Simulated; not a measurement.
## RbNiBr3 (P6_3/mmc)

Level of theory: LDA+U, U_eff = 4.0 eV (Dudarev form) on Ni d, fully localised double counting, collinear spin, scalar-relativistic, 420 eV, PAW set soft_2 (made for PBE), 3×3×3 mesh, Gaussian smearing of 0.05 eV; plane-wave PAW code unnamed.

```
Rb Ni Br
1.0
     7.26800    0.00000    0.00000
    -3.63400    6.29427    0.00000
     0.00000    0.00000    6.20800
Rb Ni Br
2 2 6
Direct
  0.33333 0.66667 0.75000
  0.66667 0.33333 0.25000
  0.00000 0.00000 0.00000
  0.00000 0.00000 0.50000
  0.15700 0.84300 0.25000
  0.31400 0.15700 0.75000
  0.15700 0.31400 0.25000
  0.84300 0.15700 0.75000
  0.68600 0.84300 0.25000
  0.84300 0.68600 0.75000
```

The structure is that of a cell as deposited in COD, unrelaxed.

Cell and atoms stay fixed. Atoms count from 1 in the text and from 0 in parts of the program's output.

Two runs on this cell converged from different starts. The ends of their outputs, energies left out (λ are the eigenvalues of a shell's occupation matrix):

Run A:

```
Magnetization: 0.0000 μB (48.0000 up, 48.0000 down)
Absolute magnetization: 2.5929 μB (∫|ρ↑−ρ↓|, with the PAW one-centre terms)
Per-site moments (μB) at R_I (Å): [(0.00002, 1.49987), (0.00002, 1.49987), (0.00454, 1.03659), (0.00454, 1.03659), (-0.06948, 1.03659), (-0.06948, 1.03659), (0.13534, 1.03659), (-0.06948, 1.03659), (-0.06948, 1.03659), (0.13534, 1.03659)]
Fermi energy:    4.734614 eV
--- Forces (eV/Å), atoms counted from 1 ---
  atom   1  Rb     0.00000000     0.00013594    -0.00001535
  atom   2  Rb     0.00000000    -0.00013594     0.00001535
  atom   3  Ni     0.00000000     0.00000000     0.00000000
  atom   4  Ni     0.00000000     0.00000000     0.00000000
  atom   5  Br    -0.03869176     0.01477472     0.00003424
  atom   6  Br    -0.03869176    -0.01477472    -0.00003424
  atom   7  Br     0.00000000    -0.01469721     0.00001583
  atom   8  Br     0.03869176    -0.01477472    -0.00003424
  atom   9  Br     0.03869176     0.01477472     0.00003424
  atom  10  Br     0.00000000     0.01469721    -0.00001583
--- Stress (GPa, compression-positive) ---
       -1.663133       0.000000       0.000000
        0.000000      -1.680705       0.000042
        0.000000       0.000012      -1.957640
  P = ⅓ Tr σ = -1.7672 GPa (-17.672 kbar)
--- Löwdin populations: 10 sites ---
  site symbol       q [e]    m [muB]
     0     Rb      8.3010     0.0001
     1     Rb      8.3010     0.0001
     2     Ni     17.2353     0.0049
     3     Ni     17.2353     0.0049
     4     Br      7.4077    -0.1122
     5     Br      7.4077    -0.1122
     6     Br      7.4060     0.2194
     7     Br      7.4077    -0.1122
     8     Br      7.4077    -0.1122
     9     Br      7.4060     0.2194
--- Occupation matrices: 2 shells (run DFT+U table (all-electron-ortho-atomic); ε = 3.69e-3) ---
  Ni2 d_3D up     Tr n = 4.3091  λ = 0.336 0.992 0.993 0.993 0.994
  Ni2 d_3D dn     Tr n = 4.3043  λ = 0.331 0.992 0.993 0.993 0.994
  Ni3 d_3D up     Tr n = 4.3091  λ = 0.336 0.992 0.993 0.993 0.994
  Ni3 d_3D dn     Tr n = 4.3043  λ = 0.331 0.992 0.993 0.993 0.994
```

Run B:

```
Magnetization: 0.0000 μB (48.0000 up, 48.0000 down)
Absolute magnetization: 3.6715 μB (∫|ρ↑−ρ↓|, with the PAW one-centre terms)
Per-site moments (μB) at R_I (Å): [(0.00000, 1.49987), (0.00000, 1.49987), (1.44034, 1.03659), (-1.44034, 1.03659), (0.00000, 1.03659), (0.00000, 1.03659), (0.00000, 1.03659), (0.00000, 1.03659), (0.00000, 1.03659), (0.00000, 1.03659)]
Fermi energy:    4.655569 eV
--- Forces (eV/Å), atoms counted from 1 ---
  atom   1  Rb     0.00000212     0.00000036     0.00000032
  atom   2  Rb    -0.00000212    -0.00000036    -0.00000032
  atom   3  Ni     0.00000000     0.00000000     0.00000000
  atom   4  Ni     0.00000000     0.00000000     0.00000000
  atom   5  Br     0.02273250    -0.01312039     0.00003296
  atom   6  Br     0.02276322     0.01313104    -0.00003360
  atom   7  Br    -0.00000877     0.02628304     0.00002235
  atom   8  Br    -0.02273250     0.01312039    -0.00003296
  atom   9  Br    -0.02276322    -0.01313104     0.00003360
  atom  10  Br     0.00000877    -0.02628304    -0.00002235
--- Stress (GPa, compression-positive) ---
       -1.451746       0.000006      -0.000001
        0.000007      -1.451743       0.000016
        0.000000       0.000006      -1.863706
  P = ⅓ Tr σ = -1.5891 GPa (-15.891 kbar)
--- Löwdin populations: 10 sites ---
  site symbol       q [e]    m [muB]
     0     Rb      8.3002     0.0000
     1     Rb      8.3002     0.0000
     2     Ni     17.1786     1.3870
     3     Ni     17.1786    -1.3870
     4     Br      7.4260     0.0000
     5     Br      7.4260     0.0000
     6     Br      7.4260     0.0000
     7     Br      7.4260     0.0000
     8     Br      7.4260     0.0000
     9     Br      7.4260     0.0000
--- Occupation matrices: 2 shells (run DFT+U table (all-electron-ortho-atomic); ε = 3.72e-3) ---
  Ni2 d_3D up     Tr n = 4.9764  λ = 0.994 0.994 0.996 0.996 0.996
  Ni2 d_3D dn     Tr n = 3.5689  λ = 0.296 0.296 0.992 0.993 0.993
  Ni3 d_3D up     Tr n = 3.5689  λ = 0.296 0.296 0.992 0.993 0.993
  Ni3 d_3D dn     Tr n = 4.9764  λ = 0.994 0.994 0.996 0.996 0.996
```

Q: Which run lies higher in energy, by how much, and why?

A: Run A, by 78.4 meV/atom. Run A has 8 filled d spin orbitals, 0 more of one spin than of the other, a gap of 0.80 eV; run B has 8 d electrons in filled orbitals, 2 of them unpaired, the high-spin filling, a gap of 1.66 eV. Run A kept 4 symmetry operations, run B 2. On Ni3, N↑ − N↓ is 0.00 in size in run A against 1.41 in run B: with fewer parallel spins, run A lacks part of the exchange energy behind Hund's first rule. With J = 0 the Hubbard energy is (U/2) Σ λ(1 − λ), a penalty on fractional natural occupations. The sums Σ λ(1 − λ) over the cell's shells are 0.92 for run B and 1.00 for run A, which at U/2 = 2.00 eV give 1.85 and 1.99 eV per cell. Of the difference of 0.78 eV per cell, the Hubbard term gives 0.14 eV and all other terms 0.64 eV, so the Hubbard term itself makes little of it, though U shapes both states. The other terms are taken on each state's own density, so they aren't the result of a run without U.

Every start opposed the Ni moments, so their parallel order wasn't tried.

In the lower state the fixed cell carries a pressure of -1.6 GPa (the cell is larger than this level of theory would relax to); relaxing would change energies and could change the order of close states.

Run A started from: random orbitals: pairs of harmonics, lower spin (4+4 electrons), moments Ni3 0.30; Ni4 -0.30 μB, occupations held until the density converged. Run B started from: random orbitals: random mixtures, high spin, moments Ni3 2.00; Ni4 -2.00 μB, occupations held for 12 iterations. At this level the cell was started in 11 ways. Run B holds the lowest state found for this cell, which doesn't make it the ground state. U is one value of a scan, not fitted to this compound, so the states needn't resemble the real material's. A gap on the mesh alone may shrink between mesh points.

Cost: 11 timed runs behind this (inputs of 10 atoms) took 3.7 to 64 s of wall time each (median 9.9 s), on 8 threads of Arm Neoverse V2. Launch command: `dft run input.yaml --threads 8 --pin off --max-ram 12288MiB --backend cpu --events-out ev --progress --plain --runs-dir out`. The hosts were shared, so the times are rough. The program was a development build.
